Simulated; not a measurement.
A plane-wave DFT run (scalar-relativistic PAW potentials unless the input names others): input and command.

```yaml
crystal:
  lattice:
    - [3.85308908, 0.00732593, -0.12865827]
    - [0.00732593, 3.95379834, -0.03090394]
    - [-0.12865827, -0.03090394, 3.78486123]
  atoms:
    - { symbol: Si, position: [0.1650909331, 0.149476846, 0.4747989166] }
    - { symbol: Si, position: [0.3029311374, 0.6234369918, 0.7453188012] }
    - { symbol: Si, position: [0.7309486121, 0.963139999, 0.0740995554] }
    - { symbol: Si, position: [0.9726090797, 0.2252951972, 0.1476375292] }
    - { symbol: Si, position: [0.4027846921, 0.9184332431, 0.083585607] }
    - { symbol: Si, position: [0.8903509174, 0.8955047396, 0.5160482057] }
    - { symbol: Si, position: [0.1562866955, 0.8909519529, 0.7357068377] }
    - { symbol: Si, position: [0.9670770156, 0.6082763682, 0.6300053639] }
    - { symbol: Si, position: [0.6179962674, 0.4323736146, 0.708998295] }
    - { symbol: Si, position: [0.5096872644, 0.1873778288, 0.4922738444] }
    - { symbol: Si, position: [0.5271622996, 0.6498753559, 0.9709592113] }
    - { symbol: Si, position: [0.8813643892, 0.2534496501, 0.6304569145] }
    - { symbol: Si, position: [0.4639546301, 0.1456325119, 0.8535963181] }
    - { symbol: Si, position: [0.2691387271, 0.4805981025, 0.1117942442] }
    - { symbol: Si, position: [0.0016635253, 0.5474918662, 0.2562546722] }
    - { symbol: Si, position: [0.5621118406, 0.8385535973, 0.3756688406] }
    - { symbol: Si, position: [0.9002160119, 0.6477862684, 0.9541731921] }
    - { symbol: Si, position: [0.4197891702, 0.5315535235, 0.4482674107] }
    - { symbol: Si, position: [0.0777939498, 0.8952696941, 0.1127994925] }
    - { symbol: Si, position: [0.1563731899, 0.226993132, 0.9173337231] }
basis:
  ecutwfc: 420
kpoints:
  mp_grid: { grid: [3, 3, 3] }
hamiltonian:
  xc: pbe
scf:
  occupations: { method: fermi_dirac, width: 0.1568 }
  max_iter: 100
output:
  forces: true
  eigenvalues: true
  stress: true
```

```bash
dft run input.yaml --threads 2 --pin off --max-ram 5120MiB --backend cpu --events-out ev --progress --plain --runs-dir out
```

Abridged log:
```
Basis set: ecut = 420 eV, 1135 PW (Γ), exchange–correlation on 54×54×54 points (8 copies of the dense FFT grid, shifted against one another)
Bands: 61, of which v1, the nominal top of the filled ones, is band 40 counted from 1 (39 counted from 0)
Symmetry: 1 space group operations
k-points: 14 of 27 (time reversal used)
SCF iter   1: F=—  HF=-12315.913805 eV  |F-HF|=—  |Δ(HF+E_count)|=         —  Δρ=1.87e0  dr2=2.77e3  ethr=1.77e-3  ⟨swp⟩=73.4  Hψ=31487  notcnv=0  defer=135
SCF iter   2: F=—  HF=-11932.165926 eV  |F-HF|=—  |Δ(HF+E_count)|=    3.84e2  Δρ=1.17e0  dr2=1.31e3  ethr=1.77e-3  ⟨swp⟩=46.0  Hψ=18957  notcnv=0  defer=185
SCF iter   3: F=—  HF=-11659.016291 eV  |F-HF|=—  |Δ(HF+E_count)|=    2.73e2  Δρ=3.89e-1  dr2=1.40e2  ethr=1.77e-3  ⟨swp⟩=38.6  Hψ=14986  notcnv=0  defer=172
SCF iter   4: F=—  HF=-11613.744024 eV  |F-HF|=—  |Δ(HF+E_count)|=    4.53e1  Δρ=9.30e-2  dr2=2.83e0  ethr=1.77e-3  ⟨swp⟩=34.4  Hψ=7660  notcnv=25  defer=127
SCF iter   5: F=—  HF=-11613.257410 eV  |F-HF|=—  |Δ(HF+E_count)|=   4.87e-1  Δρ=3.08e-2  dr2=3.05e-1  ethr=1.77e-3  ⟨swp⟩=20.2  Hψ=3559  notcnv=0  defer=95
SCF iter   6: F=—  HF=-11613.247477 eV  |F-HF|=—  |Δ(HF+E_count)|=   9.93e-3  Δρ=1.18e-2  dr2=6.78e-2  ethr=3.81e-4  ⟨swp⟩=10.4  Hψ=2977  notcnv=0  defer=92
SCF iter   7: F=—  HF=-11613.234490 eV  |F-HF|=—  |Δ(HF+E_count)|=   1.30e-2  Δρ=2.96e-3  dr2=2.77e-3  ethr=8.48e-5  ⟨swp⟩=7.4  Hψ=2334  notcnv=0  defer=92
SCF iter   8: F=—  HF=-11613.235323 eV  |F-HF|=—  |Δ(HF+E_count)|=   8.33e-4  Δρ=8.15e-4  dr2=2.05e-4  ethr=3.46e-6  ⟨swp⟩=10.6  Hψ=3373  notcnv=0  defer=92
SCF iter   9: F=—  HF=-11613.235375 eV  |F-HF|=—  |Δ(HF+E_count)|=   5.21e-5  Δρ=2.41e-4  dr2=3.00e-5  ethr=2.57e-7  ⟨swp⟩=10.8  Hψ=3615  notcnv=0  defer=91
SCF iter  10: F=—  HF=-11613.235381 eV  |F-HF|=—  |Δ(HF+E_count)|=   5.72e-6  Δρ=7.38e-5  dr2=2.15e-6  ethr=3.75e-8  ⟨swp⟩=7.1  Hψ=3039  notcnv=0  defer=91
SCF iter  11: F=—  HF=-11613.235381 eV  |F-HF|=—  |Δ(HF+E_count)|=   2.45e-7  Δρ=2.18e-5  dr2=1.75e-7  ethr=2.68e-9  ⟨swp⟩=9.9  Hψ=3585  notcnv=0  defer=91
SCF iter  12: F=-11613.235381 eV  HF=-11613.235381 eV  |F-HF|=1.80e-8  |Δ(HF+E_count)|=   3.21e-8  Δρ=6.85e-6  dr2=2.36e-8  ethr=1.25e-10  ⟨swp⟩=87.5  Hψ=24856  notcnv=0
SCF 1 converged in 12 iterations: F = -11613.235381 eV  dr2 = 2.36e-8
SCF converged after 12 iterations
Free energy (F): -11613.235381 eV
Harris-Foulkes:  -11613.235381 eV  (|F-HF|=1.80e-8)
Internal energy: -11612.964454 eV  (E = F + TS)
E sigma→0 (E₀):  -11613.099918 eV
Entropy (-TS):   -0.270928 eV (-13.546 meV/atom)
Fermi energy:    51.299943 eV
--- Forces (eV/Å), atoms counted from 1 ---
  atom   1  Si    32.71522379    18.91631921   -27.26672879
  atom   2  Si   -25.66553551   -33.89881746   -11.98208899
  atom   3  Si    30.73961319    34.64648972   -15.04614471
  atom   4  Si   -94.97107112    16.83489067    41.83700466
  atom   5  Si   -57.04112526    35.24217324    26.48621446
  atom   6  Si   -48.24471947    31.20679391   -41.21334683
  atom   7  Si    30.92549674    58.15859009     7.41508291
  atom   8  Si   -26.69074138   -67.67027493   -39.25362789
  atom   9  Si    46.11045213    28.03109917    46.51645292
  atom  10  Si    28.07859447   -47.46124777   -73.76346195
  atom  11  Si    79.31726359   -24.47730403    40.97228999
  atom  12  Si    -9.98888673   -17.27953987     1.96259925
  atom  13  Si    53.20386556    10.67708181   -12.75525851
  atom  14  Si    55.40941871    -2.08749385     7.36522619
  atom  15  Si   -56.03335726    10.95906779    90.33393241
  atom  16  Si   -10.18162066   -26.54681804    57.80700833
  atom  17  Si   -25.24091938   -36.32941610   -37.10377005
  atom  18  Si   -12.30991828    12.12835624   -58.27521636
  atom  19  Si    21.69529395   -16.07429260    54.93236643
  atom  20  Si   -11.82680883    15.02459374   -58.96868411
--- Stress (GPa, compression-positive) ---
     5261.184611     111.745690     205.065634
      111.745673    4818.353631     175.190969
      205.065590     175.190874    4642.960170
  P = ⅓ Tr σ = 4907.4995 GPa (49074.995 kbar)
```

Q: The run was meant for a cell not far from equilibrium. What is wrong with this input?

A: The fault is a lattice far too small (lattice vectors times 0.529). Setting it back cures it. The run converged all the same, with an energy at zero smearing 54.5 eV/atom above the reference's, pressure 4907.50 GPa, largest force 106.865 eV/Å, no gap on the mesh, so convergence alone doesn't show that an input is right. A reference run of the cell with lattice vectors 7.2813 0.0138 -0.2431; 0.0138 7.4716 -0.0584; -0.2431 -0.0584 7.1524 Å and the atoms in their places converged with pressure -1.73 GPa, largest force 2.430 eV/Å, no gap on the mesh.

It took 40 s on 2 threads of Intel(R) Xeon(R) Processor @ 2.50GHz (Skylake/Cascade Lake), on a shared host, peak memory 0.34 GiB.